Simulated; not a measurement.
**ZrSiS (PbFCl-type structure)**

**The experiment.** The Crystallography Open Database holds a cell as deposited of tetragonal ZrSiS (space group P4/nmm), temperature not stated (1964): a, c = 3.544, 8.055 Å, 16.86 Å³/atom.

“Probing lattice dynamics and electron-phonon coupling in topological nodal-line semimetal ZrSiS”, 2017, arxiv:1712.08568 reports, for a bulk crystal of ZrSiS: bulk modulus 141 ± 4.5 GPa.

Level of theory: DFT, HSE06, scalar-relativistic, no spin polarisation; plane waves to 420 eV with PAW datasets, Γ-centred 6×6×4 mesh, 0.05 eV Gaussian smearing; PAW files: the program's generated set soft_2.

```
CELL_PARAMETERS angstrom
3.54575 0.00000 0.00000
0.00000 3.54575 0.00000
0.00000 0.00000 8.04963
ATOMIC_POSITIONS crystal
Zr 0.50000 0.00000 0.27032
Zr 0.00000 0.50000 0.72968
Si 0.00000 0.00000 0.00000
Si 0.50000 0.50000 0.00000
S 0.50000 0.00000 0.62207
S 0.00000 0.50000 0.37793
```

The start was a prototype's sites filled with these elements; the Crystallography Open Database holds the compound in this structure.

The cell above was scaled in volume, and shape and atoms were relaxed at each volume within its symmetry. Energies are counted from the cell above.

The volume is at zero pressure for this level.

```
V (Å³/atom)  ΔE (meV/atom)  P (GPa)  gap on the mesh (eV)
      16.19              ?        ?                     ?
      16.53            2.4      2.7                 metal
      16.87            0.0     -0.3                 metal
      17.20            3.4     -2.9                 metal
      17.54           11.8     -5.2                  0.02
```

**Question.** Fill in the withheld row.

**Answer.** ΔE (meV/atom): 11.4, P (GPa): 5.9, gap on the mesh (eV): metal.

**Question.** What do the points give for the equilibrium volume, the bulk modulus and its pressure derivative (third-order Birch–Murnaghan)?

**Answer.** V0 = 16.83 Å³/atom, B0 = 139 GPa, B0′ = 5.0.

B0·V0 = 138.7 GPa × 16.83 Å³ = 14.57 eV/atom sets the scale: near the minimum ΔE ≈ ½ B0 V0 x², with x = V/V0 − 1, and a pressure of 1.4 GPa squeezes the volume by about 1 %. At the ends of the curve: x = −3.8 % predicts 10.6 meV/atom and the run gives 11.4; x = +4.2 % predicts 12.9 meV/atom and the run gives 11.8. Compression costs more and expansion less than the parabola says, since the crystal stiffens as it shrinks; B0′ measures that.

**Comparison.** The computed cell (3.546, 8.050 Å, 16.87 Å³/atom) differs from the database's by +0.0 % in volume, about +0.0 % in length. Agreement this close is partly luck: the calculation is for a static lattice, the crystal has zero-point motion and thermal expansion. Measured bulk modulus of ZrSiS: 141 GPa (“Probing lattice dynamics and electron-phonon coupling in topological nodal-line semimetal ZrSiS”, 2017, arxiv:1712.08568). This calculation gives 139 GPa (-1.6 %).

Pressures of hybrids are less tightly converged. For a metal under a hybrid functional this mesh is coarse.

Wall time of the runs with 6 atoms in the input, where recorded: HSE06 fixed-volume relaxation (4 runs), 1.7 to 2.5 min each; HSE06 single point, 5.2 min. They ran on 8 threads of Intel Xeon Platinum 8488C (Sapphire Rapids). Launch command: `dft run input.yaml --threads 8 --pin off --max-ram 14336MiB --backend cpu --events-out ev --progress --plain --runs-dir out`. The times give a sense of scale, and aren't a controlled comparison. The hosts were shared, so the times are rough. The program was a development build.
